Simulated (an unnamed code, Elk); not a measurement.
## Volume dependence in CuCl by APW+lo

```yaml
crystal:
  lattice:
    - [1.90530, 1.10002, 3.05433]
    - [-1.90530, 1.10002, 3.05433]
    - [0.00000, -2.20005, 3.05433]
  atoms:
    - { symbol: Cu, position: [0.01131, 0.01131, 0.01131] }
    - { symbol: Cl, position: [0.75569, 0.75569, 0.75569] }
```

Atoms are numbered in the order listed.

The cell is the one relaxed in the Materials Project (mp-22914), not relaxed further here; entries there can be hypothetical.

Level of theory: DFT, PBE, all-electron APW+lo, Dirac cores, scalar-relativistic bands (Elk 11.2.3 with local patches).

Settings: a Γ-centred 8×8×8 k mesh, Fermi–Dirac smearing of 0.0272 eV, R·Kmax = 8 on the mean sphere radius, lmax = 10, no spin polarisation; local orbitals for empty d or f shells were added to the species files; the unnamed code's LAPW agrees with Elk's plain run of this crystal within 0.15 eV in the gap (where the two part, Elk's levels and gaps are left out).

Sphere radii are held at Cu 2.09, Cl 1.92 bohr in all runs.

```json
{"run": "V/V(cell) = 0.94", "gap on the k mesh (eV)": "0.70", "sphere charge Cu1 (e)": "27.610", "Vzz Cu1 (10²¹ V/m²)": "0.42", "sphere charge Cl2 (e)": "14.835", "Vzz Cl2 (10²¹ V/m²)": "-0.99"}
{"run": "V/V(cell) = 0.96", "gap on the k mesh (eV)": "0.66", "sphere charge Cu1 (e)": "27.595", "Vzz Cu1 (10²¹ V/m²)": "0.41", "sphere charge Cl2 (e)": "14.825", "Vzz Cl2 (10²¹ V/m²)": "-1.00"}
{"run": "V/V(cell) = 0.98", "gap on the k mesh (eV)": "0.62", "sphere charge Cu1 (e)": "27.582", "Vzz Cu1 (10²¹ V/m²)": "0.39", "sphere charge Cl2 (e)": "14.817", "Vzz Cl2 (10²¹ V/m²)": "-1.01"}
{"run": "V/V(cell) = 0.99", "gap on the k mesh (eV)": "0.60", "sphere charge Cu1 (e)": "27.576", "Vzz Cu1 (10²¹ V/m²)": "0.39", "sphere charge Cl2 (e)": "14.813", "Vzz Cl2 (10²¹ V/m²)": "-1.01"}
{"run": "V/V(cell) = 1", "gap on the k mesh (eV)": "0.58", "sphere charge Cu1 (e)": "27.570", "Vzz Cu1 (10²¹ V/m²)": "0.38", "sphere charge Cl2 (e)": "14.809", "Vzz Cl2 (10²¹ V/m²)": "-1.02"}
{"run": "V/V(cell) = 1.01", "gap on the k mesh (eV)": "0.56", "sphere charge Cu1 (e)": "27.564", "Vzz Cu1 (10²¹ V/m²)": "0.37", "sphere charge Cl2 (e)": "14.805", "Vzz Cl2 (10²¹ V/m²)": "-1.02"}
{"run": "V/V(cell) = 1.02", "gap on the k mesh (eV)": "0.54", "sphere charge Cu1 (e)": "27.558", "Vzz Cu1 (10²¹ V/m²)": "0.37", "sphere charge Cl2 (e)": "14.802", "Vzz Cl2 (10²¹ V/m²)": "-1.02"}
{"run": "V/V(cell) = 1.04", "gap on the k mesh (eV)": "0.50", "sphere charge Cu1 (e)": "27.547", "Vzz Cu1 (10²¹ V/m²)": "0.35", "sphere charge Cl2 (e)": "14.795", "Vzz Cl2 (10²¹ V/m²)": "-1.03"}
{"run": "V/V(cell) = 1.06", "gap on the k mesh (eV)": "0.47", "sphere charge Cu1 (e)": "27.537", "Vzz Cu1 (10²¹ V/m²)": "0.34", "sphere charge Cl2 (e)": "14.789", "Vzz Cl2 (10²¹ V/m²)": "-1.04"}
```

Wall times with 2 atoms in the input: unnamed code, 31 s, on one thread of Arm Neoverse N1 or Arm Neoverse V2 (where recorded). Time covers all that its run computed. Some hosts were shared, and the unnamed code was a development build.
